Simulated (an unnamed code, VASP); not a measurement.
MgSe: VASP beside the unnamed code

```xyz
2
Lattice="0.0000 2.7543 2.7543 2.7543 0.0000 2.7543 2.7543 2.7543 0.0000" Properties=species:S:1:pos:R:3 pbc="T T T"
Mg    0.0000    0.0000    0.0000
Se    2.7543    2.7543    2.7543
```

The cell comes from a database or a generator and needn't be the stable form of this composition.

Alike in both runs: functional PBE; k mesh 8 × 8 × 8; occupations gaussian, width 0.02 eV; no spin polarisation.

The unnamed code relaxed the structure, and its values are those at the end. VASP's run is a single point on that final structure, the one shown.

|  | VASP | unnamed code |
| --- | --- | --- |
| version | VASP 6.6.1 | unnamed code |
| potentials or method | VASP PAW PBE potentials, release 64 (Mg, Se) | scalar-relativistic, plane waves, PAW |
| plane-wave cutoff (eV) | 520 | 420 |
| valence electrons in the cell | 8 | 26 |

```tsv
	VASP	unnamed code	unnamed code less VASP
gap on the k mesh at the Fermi level (eV)	1.75	1.77	+0.023
least direct gap on the mesh (eV)	2.39	2.40	+0.011
pressure (GPa)	-0.1	0.0	+0.12
```

The two sets of potentials don't hold the same shells in valence.

A k mesh can miss the band edges. PBE gaps usually lie below the measured ones, often by a third to a half.

How long it took:

- unnamed code: 10 s of wall time on 1 thread of an Arm Neoverse N1, started by `dft run input.yaml --threads 1 --pin off --max-ram 1331MiB --backend cpu --events-out ev --progress --plain --runs-dir out`.

Each time is that of a single run on a shared host, so it is rough. The unnamed code's time covers its whole relaxation, of 4 steps. The unnamed code was a development build. These times show the scale of the cost.
